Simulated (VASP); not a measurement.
## TaS2: relaxation of cell and atoms with PBE+D3(BJ)

Slab: TaS2, a slab with vacuum.

```
CELL_PARAMETERS angstrom
3.31019 0.00000 0.00000
-1.65509 2.86670 0.00000
0.00000 0.00000 21.11619
ATOMIC_POSITIONS crystal
S 0.66667 0.33333 0.42571
S 0.66667 0.33333 0.57429
Ta 0.00000 0.00000 0.50000
```

```
Program                : VASP 6.6.1
Task                   : relaxation of cell and atoms
Functional             : PBE
Dispersion             : D3(BJ)
Potentials or basis    : VASP PAW PBE potentials, release 64 (S, Ta_pv)
Cutoff                 : 600 eV
k mesh                 : 12 × 12 × 1
Occupations            : gaussian, width 0.03 eV
Spin                   : no spin polarisation
Further INCAR settings : ALGO = Normal; EDIFF = 1e-07; IBRION = 2; EDIFFG = -0.005; NSW = 90; ISIF = 3
```

```json
{
  "Band gap on the k mesh": "none (metal or under the smearing width)",
  "Dispersion energy per atom": "-0.289 eV"
}
```

Forces in eV/Å, atoms in the order of the input:
```
S    0.000  0.000  0.003
S    0.000  0.000 -0.003
Ta   0.000  0.000  0.000
```

Final structure:
```xyz
3
Lattice="3.3102 0.0000 0.0000 -1.6551 2.8667 0.0000 0.0000 0.0000 21.1162" Properties=species:S:1:pos:R:3 pbc="T T T"
S     1.6551    0.9556    8.9893
S     1.6551    0.9556   12.1268
Ta    0.0000    0.0000   10.5581
```

Levels at points of the mesh, in eV from the Fermi level:
| k point | band 8 | band 9 | band 10 | band 11 | band 12 | band 13 | band 14 | band 15 |
| --- | --- | --- | --- | --- | --- | --- | --- | --- |
| (0.00, 0.00, 0.00) | -2.38 | -1.60 | -1.24 | -1.24 | 0.97 | 3.32 | 3.32 | 3.38 |
| (0.50, 0.00, 0.00) | -3.82 | -2.88 | -1.60 | -1.20 | -0.28 | 3.72 | 4.09 | 4.49 |

It took 34 s on 4 MPI ranks on Intel(R) Xeon(R) Platinum 8488C (Sapphire Rapids), on a shared host, peak memory 0.42 GiB a rank.

Caveat: the relaxation stopped at its first step, so nothing moved. The run has no spin-orbit coupling, so splittings on Ta are missing.
